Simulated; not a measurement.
# One run on MnNi₃ (Pm-3m): field of 200 T on the spins

These are results of an electronic-structure code, DFT, PBE, PAW with the program's default frozen-core files, scalar-relativistic, not measurements.

Command: `dft run input.yaml --threads 2 --pin off --max-ram 6144MiB --backend cpu --events-out ev --progress --plain --runs-dir out`

```yaml
crystal:
  lattice:
    - [3.593, 0.0, 0.0]
    - [0.0, 3.593, 0.0]
    - [0.0, 0.0, 3.593]
  atoms:
    - { symbol: Mn, position: [0.0, 0.0, 0.0], spin: 3.3 }
    - { symbol: Ni, position: [0.0, 0.5, 0.5], spin: 0.6 }
    - { symbol: Ni, position: [0.5, 0.0, 0.5], spin: 0.6 }
    - { symbol: Ni, position: [0.5, 0.5, 0.0], spin: 0.6 }
magnetization:
  spin_polarized: true
  magnetic_field: 200
kpoints:
  mp_grid: { grid: [8, 8, 8] }
scf:
  occupations: { method: fermi_dirac, width: 0.03 }
  convergence: { dr2_threshold: 1.0e-10 }
  lower_state_search: "off"
hamiltonian:
  xc: pbe
  pseudopotentials: { kind: paw }
output:
  forces: true
  stress: true
  eigenvalues: true
  write_density: true
  write_potential: true
  elf: true
  volumetric_format: npy
```

Output:

```
Engine: dft
Pseudopotentials: kind: paw
Pseudopotential: Mn, paw, valence charge 15, recommended cutoff 420 eV (normal), Mn.paw
Pseudopotential: Ni, paw, valence charge 18, recommended cutoff 420 eV (normal), Ni.paw
Functional definition: PBE
  parameter kappa = 0.804
  parameter beta = 0.06672455060314922
  exchange = pbe_x(kappa = kappa, mu = beta*pi^2/3)
  correlation = pbe_c(beta = beta)
Crystal: 4 atoms, lattice volume = 46.384 Å³
Basis set: ecut = 420 eV, 925 PW (Γ), exchange–correlation on 50×50×50 points (8 copies of the dense FFT grid, shifted against one another)
Bands: 45, of which v1, the nominal top of the filled ones, is band 35 counted from 1 (34 counted from 0)
Symmetry: 48 space group operations
Space group: Pm-3m (ITA 221), of the structure as read, at distance tolerance 3.6e-5 Å
Magnetic group: BNS 221.92 (UNI 1594), of the structure as read, at distance tolerance 3.6e-5 Å
k-points: 35 of 512
Non-local potential: Mn, projectors of the file, l = 0: 3, l = 1: 2, l = 2: 3, l = 3: 1
Non-local potential: Ni, projectors of the file, l = 0: 3, l = 1: 2, l = 2: 3, l = 3: 1
PAW form: soft (Blöchl's): semilocal exchange-correlation on the pseudo side does not see the compensation charge
PAW one-centre angular grid: Mn, 590 points (default); XC on 64 Gauss nodes
PAW one-centre angular grid: Ni, 590 points (default); XC on 64 Gauss nodes
Initial density: superposition of atomic densities (chi_scale 0.1, normalization cell)
Starting moments: Σ|m| = 5.1 μB on 4 of 4 sites
Magnetic field: 200 T along the axis of the moments, on the spin alone (11.5768 meV per μB along it)
Initial wavefunctions: pseudopotential atomic-orbital guess
Functional: x = pbe(κ = 0.804, μ = 0.2195149727645171), c = pbe(β = 0.06672455060314922)
SCF iter   1: F=—  HF=-21418.642009 eV  |F-HF|=—  |Δ(HF+E_count)|=         —  Δρ=1.01e-1 (↑7.77e-2 ↓1.01e-1)  dr2=1.15e1  dr2_m=9.19e-1  M=3.528 μB ∫|m|=3.643 μB  β_m=0.30  ethr=3.10e-3  ⟨swp⟩=5.6  Hψ=10354  notcnv=0
preconditioner: auto → Kerker (q_TF=auto, 2.915 Å⁻¹)  [metal: Δε(μ)=0.004 eV  Ē_g=8.503 eV  σ=0.030 eV  W_gap=0.03  n_scr=18 (ndim 8)  ℏωp=33.2 eV  f_vac=0.000  D(μ)=7.53/eV (n_scr^D=122)]
spin=Collinear: Kerker preconditioning applied to the charge; magnetization (m = ρ↑ − ρ↓) channel mixes plain (no charge-response kernel on spin).
SCF iter   2: F=—  HF=-21419.146956 eV  |F-HF|=—  |Δ(HF+E_count)|=   5.05e-1  Δρ=1.27e-1 (↑6.76e-2 ↓1.27e-1)  dr2=1.33e1  dr2_m=9.29e-1  M=5.098 μB ∫|m|=5.228 μB  β_m=1.00  ethr=3.10e-3  ⟨swp⟩=3.1  Hψ=6041  notcnv=0  defer=246
SCF iter   3: F=—  HF=-21418.201569 eV  |F-HF|=—  |Δ(HF+E_count)|=   9.45e-1  Δρ=3.06e-2 (↑3.06e-2 ↓3.05e-2)  dr2=3.52e-2  dr2_m=3.62e-1  M=4.790 μB ∫|m|=5.078 μB  β_m=0.30  ethr=3.10e-3  ⟨swp⟩=3.2  Hψ=5032  notcnv=0  defer=242
SCF iter   4: F=—  HF=-21418.329215 eV  |F-HF|=—  |Δ(HF+E_count)|=   1.28e-1  Δρ=2.87e-2 (↑1.83e-2 ↓2.87e-2)  dr2=8.30e-2  dr2_m=2.15e-1  M=4.786 μB ∫|m|=5.093 μB  β_m=0.30  ethr=5.10e-5  ⟨swp⟩=2.6  Hψ=6380  notcnv=0  defer=236
SCF iter   5: F=—  HF=-21418.396198 eV  |F-HF|=—  |Δ(HF+E_count)|=   6.70e-2  Δρ=2.09e-2 (↑2.09e-2 ↓8.80e-3)  dr2=1.19e-1  dr2_m=7.74e-2  M=4.943 μB ∫|m|=5.274 μB  β_m=0.30  ethr=5.10e-5  ⟨swp⟩=3.0  Hψ=6190  notcnv=0  defer=236
SCF iter   6: F=—  HF=-21418.429201 eV  |F-HF|=—  |Δ(HF+E_count)|=   3.30e-2  Δρ=1.29e-2 (↑1.29e-2 ↓9.81e-3)  dr2=5.37e-3  dr2_m=5.42e-2  M=4.934 μB ∫|m|=5.280 μB  β_m=0.30  ethr=5.10e-5  ⟨swp⟩=2.5  Hψ=4636  notcnv=0  defer=236
SCF iter   7: F=—  HF=-21418.450360 eV  |F-HF|=—  |Δ(HF+E_count)|=   2.12e-2  Δρ=9.75e-3 (↑9.75e-3 ↓7.60e-3)  dr2=4.05e-3  dr2_m=3.15e-2  M=4.960 μB ∫|m|=5.321 μB  β_m=0.30  ethr=7.79e-6  ⟨swp⟩=2.4  Hψ=5695  notcnv=0  defer=236
Mixer restart at iter 7: flushing history
spin-set hold released at iteration 7 (site moments contracting): the magnetisation degrees of freedom join the quasi-Newton model from the next iteration; the mixer history was flushed
SCF iter   8: F=—  HF=-21418.462092 eV  |F-HF|=—  |Δ(HF+E_count)|=   1.17e-2  Δρ=7.80e-3 (↑5.89e-3 ↓7.80e-3)  dr2=1.95e-3  dr2_m=1.98e-2  M=4.962 μB ∫|m|=5.333 μB  β_m=0.65  ethr=5.87e-6  ⟨swp⟩=2.1  Hψ=4433  notcnv=0  defer=236
SCF iter   9: F=—  HF=-21418.482345 eV  |F-HF|=—  |Δ(HF+E_count)|=   2.03e-2  Δρ=1.10e-2 (↑9.55e-3 ↓1.10e-2)  dr2=1.10e-1  dr2_m=1.62e-2  M=5.083 μB ∫|m|=5.483 μB  β_m=0.37  ethr=2.83e-6  ⟨swp⟩=2.6  Hψ=6049  notcnv=0  defer=240  recentre
SCF iter  10: F=—  HF=-21418.476037 eV  |F-HF|=—  |Δ(HF+E_count)|=   6.31e-3  Δρ=3.37e-3 (↑3.37e-3 ↓2.95e-3)  dr2=2.36e-4  dr2_m=4.15e-3  M=5.035 μB ∫|m|=5.435 μB  β_m=0.80  ethr=2.83e-6  ⟨swp⟩=2.2  Hψ=6093  notcnv=0  defer=244
SCF iter  11: F=—  HF=-21418.478685 eV  |F-HF|=—  |Δ(HF+E_count)|=   2.65e-3  Δρ=1.81e-3 (↑1.81e-3 ↓1.15e-3)  dr2=1.38e-3  dr2_m=3.46e-4  M=5.084 μB ∫|m|=5.514 μB  β_m=0.58  ethr=3.42e-7  ⟨swp⟩=2.4  Hψ=6359  notcnv=0  defer=244
SCF iter  12: F=—  HF=-21418.478444 eV  |F-HF|=—  |Δ(HF+E_count)|=   2.41e-4  Δρ=2.11e-4 (↑2.11e-4 ↓1.57e-4)  dr2=2.04e-5  dr2_m=6.17e-6  M=5.080 μB ∫|m|=5.506 μB  β_m=0.55  ethr=3.42e-7  ⟨swp⟩=2.1  Hψ=5886  notcnv=0  defer=244
SCF iter  13: F=—  HF=-21418.478449 eV  |F-HF|=—  |Δ(HF+E_count)|=   5.08e-6  Δρ=1.56e-4 (↑4.92e-5 ↓1.56e-4)  dr2=7.48e-6  dr2_m=3.14e-6  M=5.079 μB ∫|m|=5.505 μB  β_m=0.77  ethr=2.95e-8  ⟨swp⟩=2.1  Hψ=4309  notcnv=0  defer=244
SCF iter  14: F=—  HF=-21418.478441 eV  |F-HF|=—  |Δ(HF+E_count)|=   8.42e-6  Δρ=1.10e-4 (↑2.69e-5 ↓1.10e-4)  dr2=6.78e-6  dr2_m=7.41e-7  M=5.079 μB ∫|m|=5.506 μB  β_m=0.89  ethr=1.08e-8  ⟨swp⟩=1.5  Hψ=3220  notcnv=0  defer=244
SCF iter  15: F=—  HF=-21418.478441 eV  |F-HF|=—  |Δ(HF+E_count)|=   5.40e-7  Δρ=1.55e-5 (↑1.39e-5 ↓1.55e-5)  dr2=2.74e-7  dr2_m=2.47e-9  M=5.079 μB ∫|m|=5.506 μB  β_m=0.94  ethr=9.82e-9  ⟨swp⟩=1.8  Hψ=3494  notcnv=0  defer=244
SCF iter  16: F=—  HF=-21418.478443 eV  |F-HF|=—  |Δ(HF+E_count)|=   1.24e-6  Δρ=4.48e-6 (↑4.48e-6 ↓3.77e-6)  dr2=1.81e-8  dr2_m=1.05e-10  M=5.079 μB ∫|m|=5.506 μB  β_m=0.89  ethr=3.97e-10  ⟨swp⟩=1.1  Hψ=2972  notcnv=0  defer=244
SCF iter  17: F=—  HF=-21418.478443 eV  |F-HF|=—  |Δ(HF+E_count)|=   2.55e-9  Δρ=2.49e-6 (↑1.63e-6 ↓2.49e-6)  dr2=6.24e-9  dr2_m=5.05e-10  M=5.079 μB ∫|m|=5.506 μB  β_m=0.79  ethr=2.63e-11  ⟨swp⟩=2.1  Hψ=4292  notcnv=0  defer=244
SCF iter  18: F=—  HF=-21418.478443 eV  |F-HF|=—  |Δ(HF+E_count)|=  2.91e-10  Δρ=1.35e-6 (↑7.93e-7 ↓1.35e-6)  dr2=1.90e-9  dr2_m=1.00e-10  M=5.079 μB ∫|m|=5.506 μB  β_m=0.89  ethr=9.04e-12  ⟨swp⟩=1.0  Hψ=2924  notcnv=0  defer=244
SCF iter  19: F=-21418.478443 eV  HF=-21418.478443 eV  |F-HF|=2.18e-11  |Δ(HF+E_count)|=  1.24e-10  Δρ=1.50e-7 (↑7.88e-8 ↓1.50e-7)  dr2=2.48e-11  dr2_m=1.37e-12  M=5.079 μB ∫|m|=5.506 μB  ethr=1.00e-12  ⟨swp⟩=10.2  Hψ=17034  notcnv=0
SCF 1 converged in 19 iterations: F = -21418.478443 eV  dr2 = 2.48e-11
  greatest PAW one-centre occupation: 1.001 electrons in one spin orbital (limit 2), on the Mn atom at site 0 (counted from 0), in its partial waves of l = 1
SCF converged after 19 iterations
Magnetization: 5.0789 μB (37.0394 up, 31.9606 down)
Absolute magnetization: 5.5080 μB (∫|ρ↑−ρ↓|, with the PAW one-centre terms)
Spin contamination: 0.1539 ħ² per cell (⟨S²⟩ above its minimum at these occupations)
Per-site moments (μB) at R_I (Å): [(3.2694413243245544, 1.048011799231347), (0.6137679545845529, 1.048011799231347), (0.613767954584554, 1.048011799231347), (0.6137679545845528, 1.048011799231347)]
Free energy (F): -21418.478443 eV
Harris-Foulkes:  -21418.478443 eV  (|F-HF|=2.18e-11)
Internal energy: -21418.469205 eV  (E = F + TS)
E sigma→0 (E₀):  -21418.473824 eV
Entropy (-TS):   -0.009238 eV (-2.309 meV/atom)
Fermi energy:    17.247334 eV
--- Per-component energies (eV) ---
  E_band       = -1093.010937
  E_kinetic    = 1148.889949
  E_local      = -12344.667570  (includes V_loc(G=0)·N_el)
  E_nonlocal   = 2150.750499
  E_hartree    = 5150.703180
  E_xc         = -367.387038
  E_vxc        = -472.590052  (∫ρ·V_xc dr)
  E_paw        = -6190.944327  (= ΣΔE_a)
  E_vpaw       = -1876.743022  (= ΣTr[D̂ρ^β])
  E_aug_tail   = 0.001393  (compensation charges beyond the density's cutoff)
  E_zeeman     = -0.058797  (= −μ_B·B·M)
  E_ewald      = -10965.756493
  E_smearing   = -0.009238  (= −TS)
  E_closure    = 0.000000  (closes the sum)
  Σ components = -21418.478443   (vs F -21418.478443, Δ=0.00e0)
--- Forces (eV/Å), atoms counted from 1 ---
  atom   1  Mn    -0.00000000     0.00000000     0.00000000
  atom   2  Ni     0.00000000     0.00000000    -0.00000000
  atom   3  Ni     0.00000000    -0.00000000    -0.00000000
  atom   4  Ni     0.00000000    -0.00000000    -0.00000000
  max |Σ_I F_I| component: 8.57e-29 eV/Å
--- Stress (GPa, compression-positive) ---
       -3.377745      -0.000000       0.000000
       -0.000000      -3.377745       0.000000
        0.000000      -0.000000      -3.377745
  P = ⅓ Tr σ = -3.3777 GPa (-33.777 kbar)
--- Band table (eV; the first three rows and the last of 70) ---
  k-point 0 ↑: bands = ["-86.2270", "-86.2020", "-86.2020", "-63.2581", "-46.6559", "-46.6559", "-46.6559", "-46.5791", "-46.5791", "-46.5791", "-46.5401", "-46.5401", "-46.5401", "-31.9984", "-31.9984", "-31.9984", "8.6062", "12.5320", "12.5320", "13.0773", "13.2366", "13.2366", "13.2366", "15.0293", "15.0293", "15.0293", "16.1343", "16.1343", "16.6178", "16.7648", "16.7648", "16.7648", "16.9944" …
  k-point 1 ↑: bands = ["-86.2262", "-86.2029", "-86.2020", "-63.2581", "-46.6534", "-46.6534", "-46.6516", "-46.5798", "-46.5798", "-46.5793", "-46.5446", "-46.5419", "-46.5419", "-31.9995", "-31.9985", "-31.9985", "8.8035", "12.5859", "12.6334", "13.1471", "13.2994", "13.3062", "13.3062", "14.9552", "15.0867", "15.0867", "16.0660", "16.1608", "16.4767", "16.4767", "16.5530", "16.7649", "16.9044" …
  k-point 2 ↑: bands = ["-86.2238", "-86.2052", "-86.2020", "-63.2580", "-46.6468", "-46.6468", "-46.6394", "-46.5820", "-46.5820", "-46.5797", "-46.5574", "-46.5462", "-46.5462", "-32.0024", "-31.9987", "-31.9987", "9.3810", "12.6273", "12.9045", "13.3566", "13.4802", "13.5160", "13.5160", "14.7470", "15.2562", "15.2562", "15.7629", "15.7629", "15.8779", "16.2362", "16.3523", "16.6450", "16.6979" …
  k-point 34 ↓: bands = ["-85.3783", "-85.3783", "-85.3783", "-59.5971", "-45.8653", "-45.8460", "-45.8460", "-45.8460", "-45.7427", "-45.7427", "-45.7427", "-45.7126", "-45.7126", "-28.4175", "-28.4175", "-28.4175", "13.2626", "13.2626", "13.2626", "13.4336", "15.6951", "15.6951", "15.6951", "15.8991", "15.8991", "15.8991", "16.1961", "16.1961", "16.9113", "17.2017", "17.2017", "17.2017", "17.527 …
```

Site moments (μB): Mn1 3.27, Ni2 0.61, Ni3 0.61, Ni4 0.61. Cell moment 5.08 μB.

The magnetic group in the log treats spin as a scalar label, without spin–orbit coupling.

The runs typed with the search for lower states off end where their start leads. These are results for the start and cell typed. The real compound can order otherwise, in a larger cell, or not at all, since semilocal functionals at zero temperature often overstate magnetism.

It took 5.9 s on 2 threads of Intel(R) Xeon(R) Platinum 8488C (Sapphire Rapids) (shared host), peak memory 0.47 GiB.
